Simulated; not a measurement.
## Stress against strain in Ag

```xyz
4
Lattice="2.8862 0.0000 0.0000 -1.4431 2.4995 0.0000 0.0000 0.0000 10.0000" Properties=species:S:1:pos:R:3 pbc="T T T"
Ag    0.0000    1.6663    2.5000
Ag    1.4431    0.8332    7.5000
Ag    0.0000    0.0000    0.0000
Ag    0.0000    0.0000    5.0000
```

Atom numbers follow the list: Ag1, Ag2, Ag3, Ag4.

The cell comes from COD entry 1509194, which wasn't checked; take it as a given geometry.

The calculation used an electronic-structure code, DFT, PBE, all-electron LAPW, scalar-relativistic.

Sampling and basis: a Γ-centred 14×14×4 k mesh, Fermi–Dirac smearing of 0.08 eV, basis error target 0.5 meV/atom, no spin polarisation.

The strain is applied along the Cartesian axes of the cell as listed (the other components stay zero). Fractional coordinates are held (clamped ions).

σ is the change of stress from the unstrained cell, whose pressure is -0.38 GPa (positive in compression); in σ tension is positive, so slopes are stress–strain coefficients at that pressure. In a metal the k mesh adds noise.

Only quantities that a quadratic follows smoothly over the whole series are listed; rougher ones are left out.

```tsv
εxx = εyy	σzz (GPa)	σxx (GPa)
-0.0300	-3.26	-8.85
-0.0200	-2.09	-5.46
-0.0100	-1.01	-2.53
0.0000	0.00	0.00
0.0200	1.83	3.99
0.0300	2.61	5.57
```

(1) Fit the series and read off the stiffness at zero strain.

(2) One run, at εxx = εyy = 0.0100, is withheld. Predict its row.

Answers

(1) Least-squares fits y = p0 + p1 x + p2 x² to the rows give σzz (GPa): p1 = 97.9, p2 = -370; σxx (GPa): p1 = 239, p2 = -1800. So C13 + C23 = 98 GPa and C11 + C12 = 239 GPa, for these axes.

(2) The fits give 0.95, 2.22; the run gave 0.95, 2.16.

Run times: 7 timed runs behind this (inputs of 4 atoms) needed 55 s to 2.3 min of wall time each (median 88 s), on one thread of Arm Neoverse V1 or Intel Xeon Platinum 8488C (Sapphire Rapids), where recorded. Launch command of the longest: `dft run input.yaml --threads 1 --pin off --max-ram 4096MiB --backend cpu --events-out ev --progress --plain --runs-dir out`. Some hosts were shared, so the times are rough. The program was a development build.
